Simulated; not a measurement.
**BH6N — ¹¹B NMR of the central transition**

Cell: a Materials Project structure (computed, not necessarily an observed phase), atoms as given.

Space group P2_1 (No. 4); a = 4.5118, b = 5.5033, c = 4.7014 Å, β = 92.14°.

```
site  Wyckoff  site symmetry       x       y       z
   B       2a              1  0.8441  0.1220  0.1600
  H3       2a              1  0.7658  0.3654  0.5280
  H5       2a              1  0.4777  0.3555  0.2989
  H7       2a              1  0.7741  0.5119  0.2241
  H9       2a              1  0.7757  0.1345  0.9076
 H11       2a              1  0.1125  0.1301  0.1911
 H13       2a              1  0.7456  0.9366  0.2627
   N       2a              1  0.7063  0.3523  0.3145
```

One atom of each set is listed.

Method: Kohn–Sham DFT, r2SCAN, plane waves and PAW, scalar-relativistic, 500 eV cutoff, Γ-centred 7×6×7 k-points, Fermi–Dirac smearing 0.05 eV.

¹¹B has I = 3/2 and Q = 40.59 mb (Pyykkö 2018); at 21.1 T its Larmor frequency is ν₀ = 288.3 MHz. Only the quadrupole interaction is simulated: positions count from each site's isotropic chemical shift, and J coupling is left out, as are shift anisotropy and dipolar coupling, which fast spinning averages.

Q: Simulate the second-order pattern (fast magic-angle spinning, Gaussian broadening 0.02 kHz) of site B (3 H at 1.22 Å, 1 N at 1.60 Å).

A: The calculation gives C_Q = 1.54 MHz and η = 0.05, so ν_Q = 0.768 MHz and the centre of gravity lies at -0.710 ppm (-0.205 kHz).

offset (kHz), height and a bar:
```
  -0.5296          0 
  -0.5083          3 #
  -0.4871          5 ##
  -0.4658          6 ##
  -0.4446          6 ##
  -0.4233          6 ##
  -0.4021          6 ##
  -0.3808          7 ##
  -0.3596          7 ##
  -0.3383         17 #####
  -0.3171         72 ######################
  -0.2958         65 ###################
  -0.2746         48 ##############
  -0.2533         42 #############
  -0.2321         40 ############
  -0.2108         39 ############
  -0.1896         40 ############
  -0.1683         42 ############
  -0.1471         45 #############
  -0.1258         51 ###############
  -0.1046         68 ####################
  -0.0833        100 ##############################
  -0.0621         39 ############
  -0.0408          1
```

The largest force is 0.5 eV/Å, so the atoms aren't at the calculated equilibrium and relaxing them would move these values.

Timing: the run behind this (16 atoms in its input) needed 85 s of wall time on one thread of AMD EPYC 7R43 (Zen 3). Launch command: `dft run input.yaml --threads 1 --pin off --max-ram 2560MiB --backend cpu --events-out ev --progress --plain --runs-dir out`. The host was shared, and the program was a development build.
